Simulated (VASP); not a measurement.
# NiH (Fm-3m) in VASP: a series of runs, part 2 of 2

VASP 6.6.1.

### Step 4. Single point, PBEsol, collinear spin, typed start

This run uses another cell than the first one, of 6.71 Å³/atom, 1.080 times its volume.

Input file INCAR:

```
ALGO = Normal ; EDIFF = 1E-6
ENCUT = 520 ; GGA = PS
ISIF = 2 ; ISMEAR = 1
ISPIN = 2 ; LASPH = True
LCHARG = False ; LMAXMIX = 4
LORBIT = 11 ; LREAL = False
LWAVE = False ; MAGMOM = 1 0
NBANDS = 16 ; NELM = 150
PREC = Accurate ; SIGMA = 0.1
```

Input file KPOINTS:

```
k-points
0
Gamma
  11 11 11
```

Input file POSCAR:

```
NiH
1.0
    0.0000000000      1.8864499103      1.8864499103
    1.8864499103      0.0000000000      1.8864499103
    1.8864499103      1.8864499103      0.0000000000
Ni H
1 1
Direct
    0.0000000000      0.0000000000      0.0000000000
    0.5000000000      0.5000000000      0.5000000000
```

Potentials or basis: VASP PAW PBE potentials, release 64 (Ni, H).

Started as:

```sh
cat potpaw_PBE.64/Ni/POTCAR potpaw_PBE.64/H/POTCAR > POTCAR
mpirun -np 1 vasp_std > vasp.out
```

OUTCAR:

```text
EDIFF = 1E-6
   ENCUT = 520
   GGA = PS
   ISIF = 2
   ISMEAR = 1
   ISPIN = 2
   LASPH = True
   LORBIT = 11
   LREAL = False
   NELM = 150
   PREC = Accurate

 ion  position               nearest neighbor table
   1  0.000  0.000  0.000-   2 1.89   2 1.89   2 1.89   2 1.89   2 1.89   2 1.89
   2  0.500  0.500  0.500-   1 1.89   1 1.89   1 1.89   1 1.89   1 1.89   1 1.89

  LATTYP: Found a face centered cubic cell.
 ALAT       =     3.7728998206

  Lattice vectors:

 A1 = (   0.0000000000,   1.8864499103,   1.8864499103)
 A2 = (   1.8864499103,   0.0000000000,   1.8864499103)
 A3 = (   1.8864499103,   1.8864499103,   0.0000000000)

Analysis of symmetry for initial positions (statically):
=====================================================================
 Subroutine PRICEL returns:
 Original cell was already a primitive cell.

 Routine SETGRP: Setting up the symmetry group for a
 face centered cubic supercell.

 Subroutine GETGRP returns: Found 48 space group operations
 (whereof 48 operations were pure point group operations)
 out of a pool of 48 trial point group operations.

[... 650 lines left out ...]
      1      -3.4649      1.00000
      2       6.4777      1.00000
      3       6.4777      1.00000
      4       6.4777      1.00000
      5       7.2313      1.00000
      6       7.2313      1.00000
[... 435 lines left out ...]
      5       6.9973      1.00000
      6       7.8127      1.00000
[... 8 lines left out ...]
     15      42.7007      0.00000
     16      44.7575      0.00000

 [... further k-points ...]
[... 5 lines left out ...]
  --------------------------------------------------------------------------------------
  -------------------------------------------------------------------------------------
  Total       -1.2740722     -1.2740722     -1.2740722      0.0000000      0.0000000      0.0000000
  in kB     -152.0333188   -152.0333188   -152.0333188      0.0000000      0.0000000      0.0000000
  external PRESSURE =    -152.0333188 kB  Pullay stress =       0.0000000 kB

 VOLUME and BASIS-vectors are now :
 -----------------------------------------------------------------------------
  energy-cutoff  :      520.00
  volume of cell :       13.43
      direct lattice vectors                 reciprocal lattice vectors
     0.000000000  1.886449910  1.886449910    -0.265048119  0.265048119  0.265048119
     1.886449910  0.000000000  1.886449910     0.265048119 -0.265048119  0.265048119
     1.886449910  1.886449910  0.000000000     0.265048119  0.265048119 -0.265048119

 POSITION                                       TOTAL-FORCE (eV/Angst)
 -----------------------------------------------------------------------------------
      0.00000      0.00000      0.00000         0.000000      0.000000      0.000000
      1.88645      1.88645      1.88645        -0.000000     -0.000000     -0.000000
 -----------------------------------------------------------------------------------
    total drift:                                0.000000     -0.000000     -0.000000

  FREE ENERGIE OF THE ION-ELECTRON SYSTEM (eV)
  ---------------------------------------------------
  free  energy   TOTEN  =        -9.6283762831 eV

  energy  without entropy=       -9.6286603797  energy(sigma->0) =       -9.62847098

 total charge

# of ion       s       p       d       tot
------------------------------------------
    1        0.388   0.478   8.463   9.329
    2        0.471   0.032   0.000   0.503
--------------------------------------------------
tot          0.859   0.509   8.463   9.832

 magnetization (x)

# of ion       s       p       d       tot
------------------------------------------
    1        0.000   0.000  -0.001  -0.001
    2       -0.000   0.000   0.000  -0.000
--------------------------------------------------
tot          0.000   0.000  -0.001  -0.001
```

OSZICAR:

```text
N       E                     dE             d eps       ncg     rms          rms(c)
DAV:   1     0.332078563386E+02    0.33208E+02   -0.47863E+03  3784   0.885E+02
DAV:   2    -0.917680272250E+01   -0.42385E+02   -0.38665E+02  4240   0.163E+02
DAV:   3    -0.106827407371E+02   -0.15059E+01   -0.14979E+01  4216   0.307E+01
DAV:   4    -0.106931268520E+02   -0.10386E-01   -0.10385E-01  4368   0.240E+00
DAV:   5    -0.106933159881E+02   -0.18914E-03   -0.18914E-03  4240   0.291E-01    0.108E+01
DAV:   6    -0.102101897860E+02    0.48313E+00   -0.17154E+01  5136   0.445E+01    0.761E+00
DAV:   7    -0.963780341825E+01    0.57239E+00   -0.37263E+00  5072   0.199E+01    0.210E+00
DAV:   8    -0.963003533395E+01    0.77681E-02   -0.41903E-02  4168   0.147E+00    0.759E-01
DAV:   9    -0.962861089047E+01    0.14244E-02   -0.19158E-03  5008   0.259E-01    0.315E-01
DAV:  10    -0.962833591388E+01    0.27498E-03   -0.54731E-04  5456   0.129E-01    0.105E-01
DAV:  11    -0.962837264277E+01   -0.36729E-04   -0.19872E-04  5272   0.113E-01    0.272E-02
DAV:  12    -0.962837575031E+01   -0.31075E-05   -0.27133E-06  3912   0.127E-02    0.170E-02
DAV:  13    -0.962837628309E+01   -0.53278E-06   -0.66364E-06  3664   0.245E-02
   1 F= -.96283763E+01 E0= -.96284710E+01  d E =0.284097E-03  mag=    -0.0002
```

stdout:

```text
POSCAR found type information on POSCAR NiH
 POSCAR found :  2 types and       2 ions
 scaLAPACK will be used
 -----------------------------------------------------------------------------
|                                                                             |
|                                                                             |
|     You enforced a specific xc type in the INCAR file but a different       |
|     I HOPE YOU KNOW WHAT YOU ARE DOING!                                     |
|                                                                             |
 -----------------------------------------------------------------------------

 LDA part: xc-table for (Slater+PW92), standard interpolation
 POSCAR, INCAR and KPOINTS ok, starting setup
 FFT: planning ... GRIDC
 FFT: planning ... GRID_SOFT
 FFT: planning ... GRID
 WAVECAR not read
 entering main loop
```

It took 13 s on 1 thread of Intel Xeon 6975P-C (Granite Rapids), shared host; peak memory 0.14 GiB.

Results:

| Property | Result |
| --- | --- |
| Free energy | -9.6284 eV |
| Pressure | -15.2 GPa |
| Band gap on the k mesh | none (metal or under the smearing width) |
| Net moment | 0.00 μB per cell |
| Valence electrons inside the program's atomic spheres | Ni 9.33; H 0.50 |

Levels at points of the mesh, in eV from the Fermi level:
Spin up:
```
           k point  band 4  band 5  band 6  band 7  band 8  band 9
(0.00, 0.00, 0.00)   -1.83   -1.08   -1.08   14.25   20.45   20.45
```
Spin down:
| k point | band 4 | band 5 | band 6 | band 7 | band 8 | band 9 |
| --- | --- | --- | --- | --- | --- | --- |
| (0.00, 0.00, 0.00) | -1.83 | -1.08 | -1.08 | 14.25 | 20.45 | 20.45 |

Caveat: so large a pressure means that the cell lies far from this level's equilibrium, or that cutoff or potentials fall short; the potentials were made for another functional, which shifts forces and pressure.

### Step 5. Single point, PBEsol, collinear spin, typed start

This run uses another cell than the first one, of 5.97 Å³/atom, 0.960 times its volume.

Input file INCAR:

```
SYSTEM = NiH
ALGO     = Normal         ! electronic algorithm
EDIFF    = 1E-6           ! SCF threshold, eV
ENCUT    = 520            ! plane-wave cutoff, eV
GGA      = PS             ! functional
ISIF     = 2              ! what is computed and relaxed
ISMEAR   = 1              ! smearing method
ISPIN    = 2              ! spin polarisation
LASPH    = .True.         ! aspherical terms in the spheres
LCHARG   = .True.         ! write CHGCAR
LELF     = .True.         ! ELF
LMAXMIX  = 4              ! l up to which the mixer works
LORBIT   = 11             ! projections on sites
LREAL    = .False.        ! projectors in reciprocal space
LVHAR    = .True.       
LWAVE    = .False.        ! write WAVECAR
MAGMOM   = 1 0            ! initial moments
NBANDS   = 16             ! bands
NELM     = 150            ! most SCF steps
PREC     = Accurate       ! precision mode
SIGMA    = 0.1            ! smearing width, eV
```

Input file KPOINTS:

```
k-points
0
Gamma
  11 11 11
  0 0 0
```

Input file POSCAR:

```
NiH
1.0
    0.0000000000      1.8138210484      1.8138210484
    1.8138210484      0.0000000000      1.8138210484
    1.8138210484      1.8138210484      0.0000000000
Ni H
1 1
Direct
    0.0000000000      0.0000000000      0.0000000000
    0.5000000000      0.5000000000      0.5000000000
```

Potentials or basis: VASP PAW PBE potentials, release 64 (Ni, H).

Started as:

```sh
cat potpaw_PBE.64/Ni/POTCAR potpaw_PBE.64/H/POTCAR > POTCAR
mpirun -np 1 vasp_std > vasp.out
```

OUTCAR:

```text
SYSTEM = NiH
   EDIFF = 1E-6
   ENCUT = 520
   GGA = PS
   ISIF = 2
   ISMEAR = 1
   ISPIN = 2
   LASPH = .True.
   LORBIT = 11
   LREAL = .False.
   NELM = 150
   PREC = Accurate

 ion  position               nearest neighbor table
   1  0.000  0.000  0.000-   2 1.81   2 1.81   2 1.81   2 1.81   2 1.81   2 1.81
   2  0.500  0.500  0.500-   1 1.81   1 1.81   1 1.81   1 1.81   1 1.81   1 1.81

  LATTYP: Found a face centered cubic cell.
 ALAT       =     3.6276420968

  Lattice vectors:

 A1 = (   0.0000000000,   1.8138210484,   1.8138210484)
 A2 = (   1.8138210484,   0.0000000000,   1.8138210484)
 A3 = (   1.8138210484,   1.8138210484,   0.0000000000)

Analysis of symmetry for initial positions (statically):
=====================================================================
 Subroutine PRICEL returns:
 Original cell was already a primitive cell.

 Routine SETGRP: Setting up the symmetry group for a
 face centered cubic supercell.

 Subroutine GETGRP returns: Found 48 space group operations
 (whereof 48 operations were pure point group operations)
[... 652 lines left out ...]
      1      -2.9303      1.00000
      2       7.7842      1.00000
      3       7.7842      1.00000
      4       7.7842      1.00000
      5       8.7000      1.00000
      6       8.7000      1.00000
[... 435 lines left out ...]
      5       8.4036      1.00000
      6       9.3903      1.00000
[... 8 lines left out ...]
     15      46.7118      0.00000
     16      49.1875      0.00000

 [... further k-points ...]
[... 5 lines left out ...]
  --------------------------------------------------------------------------------------
  -------------------------------------------------------------------------------------
  Total        0.6376808      0.6376808      0.6376808     -0.0000000     -0.0000000      0.0000000
  in kB       85.6052968     85.6052968     85.6052968     -0.0000000     -0.0000000      0.0000000
  external PRESSURE =      85.6052968 kB  Pullay stress =       0.0000000 kB

 VOLUME and BASIS-vectors are now :
 -----------------------------------------------------------------------------
  energy-cutoff  :      520.00
  volume of cell :       11.93
      direct lattice vectors                 reciprocal lattice vectors
     0.000000000  1.813821048  1.813821048    -0.275661152  0.275661152  0.275661152
     1.813821048  0.000000000  1.813821048     0.275661152 -0.275661152  0.275661152
     1.813821048  1.813821048  0.000000000     0.275661152  0.275661152 -0.275661152

 POSITION                                       TOTAL-FORCE (eV/Angst)
 -----------------------------------------------------------------------------------
      0.00000      0.00000      0.00000         0.000000     -0.000000     -0.000000
      1.81382      1.81382      1.81382        -0.000000      0.000000      0.000000
 -----------------------------------------------------------------------------------
    total drift:                                0.000000     -0.000000     -0.000000

  FREE ENERGIE OF THE ION-ELECTRON SYSTEM (eV)
  ---------------------------------------------------
  free  energy   TOTEN  =        -9.6707765747 eV

  energy  without entropy=       -9.6711150048  energy(sigma->0) =       -9.67088938

 total charge

# of ion       s       p       d       tot
------------------------------------------
    1        0.435   0.586   8.534   9.555
    2        0.498   0.041   0.000   0.540
--------------------------------------------------
tot          0.933   0.627   8.534  10.095

 magnetization (x)

# of ion       s       p       d       tot
------------------------------------------
    1        0.000   0.000  -0.000  -0.000
    2       -0.000   0.000   0.000  -0.000
--------------------------------------------------
tot          0.000   0.000  -0.000  -0.000
```

OSZICAR:

```text
N       E                     dE             d eps       ncg     rms          rms(c)
DAV:   1     0.342179530404E+02    0.34218E+02   -0.48285E+03  3808   0.931E+02
DAV:   2    -0.926311203811E+01   -0.43481E+02   -0.39987E+02  4296   0.169E+02
DAV:   3    -0.107236621887E+02   -0.14606E+01   -0.14507E+01  4216   0.306E+01
DAV:   4    -0.107333138429E+02   -0.96517E-02   -0.96504E-02  4392   0.235E+00
DAV:   5    -0.107334559088E+02   -0.14207E-03   -0.14207E-03  4288   0.255E-01    0.127E+01
DAV:   6    -0.100875164615E+02    0.64594E+00   -0.14161E+01  5144   0.419E+01    0.657E+00
DAV:   7    -0.969027381375E+01    0.39724E+00   -0.26680E+00  5064   0.175E+01    0.276E+00
DAV:   8    -0.967215229550E+01    0.18122E-01   -0.48098E-02  4456   0.142E+00    0.799E-01
DAV:   9    -0.967086474264E+01    0.12876E-02   -0.26052E-03  5032   0.309E-01    0.304E-01
DAV:  10    -0.967076589534E+01    0.98847E-04   -0.59563E-04  5944   0.148E-01    0.769E-02
DAV:  11    -0.967077147821E+01   -0.55829E-05   -0.36972E-05  4568   0.487E-02    0.270E-02
DAV:  12    -0.967077579490E+01   -0.43167E-05   -0.27592E-06  4288   0.107E-02    0.135E-02
DAV:  13    -0.967077657471E+01   -0.77980E-06   -0.22361E-06  2752   0.117E-02
   1 F= -.96707766E+01 E0= -.96708894E+01  d E =0.338430E-03  mag=     0.0001
```

stdout:

```text
POSCAR found type information on POSCAR NiH
 POSCAR found :  2 types and       2 ions
 scaLAPACK will be used
 -----------------------------------------------------------------------------
|                                                                             |
|                                                                             |
|     You enforced a specific xc type in the INCAR file but a different       |
|     I HOPE YOU KNOW WHAT YOU ARE DOING!                                     |
|                                                                             |
 -----------------------------------------------------------------------------

 LDA part: xc-table for (Slater+PW92), standard interpolation
 POSCAR, INCAR and KPOINTS ok, starting setup
 FFT: planning ... GRIDC
 FFT: planning ... GRID_SOFT
 FFT: planning ... GRID
 WAVECAR not read
 entering main loop
```

It took 16 s on 1 thread of Intel Xeon 6975P-C (Granite Rapids), shared host; peak memory 0.14 GiB.

Results:

```
Free energy                                           : -9.6708 eV
Pressure                                              : 8.6 GPa
Band gap on the k mesh                                : none (metal or under the smearing width)
Net moment                                            : 0.00 μB per cell
Valence electrons inside the program's atomic spheres : Ni 9.55; H 0.54
```

Caveat: the PAW data sets were made with another functional, which shifts forces and pressure a little.

### Step 6. Summary

| cell | gap on the mesh (eV) | pressure (GPa) | moment (μB) |
| --- | --- | --- | --- |
| Fm-3m, 6.22 Å³/atom | none | -1.2 | 0.00 |
| Fm-3m, 6.46 Å³/atom | none | -9.0 | 0.00 |
| Fm-3m, 6.71 Å³/atom | none | -15.2 | 0.00 |
| Fm-3m, 5.97 Å³/atom | none | 8.6 | 0.00 |

Alike in all rows: task single point; level PBEsol; potentials or basis VASP PAW PBE potentials, release 64 (Ni, H); spin collinear, typed start; k mesh 11 × 11 × 11; cutoff (eV) 520; smearing methfessel-paxton 0.1 eV.

Every run on the cell as given and a fine mesh finds a metal.

Caveats: the PAW data sets were made with another functional, which shifts forces and pressure a little (some runs); so large a pressure means that the cell lies far from this level's equilibrium, or that cutoff or potentials fall short (some runs); the potentials were made for another functional, which shifts forces and pressure (some runs).

Absolute energies hang on the potentials; compare differences alone.
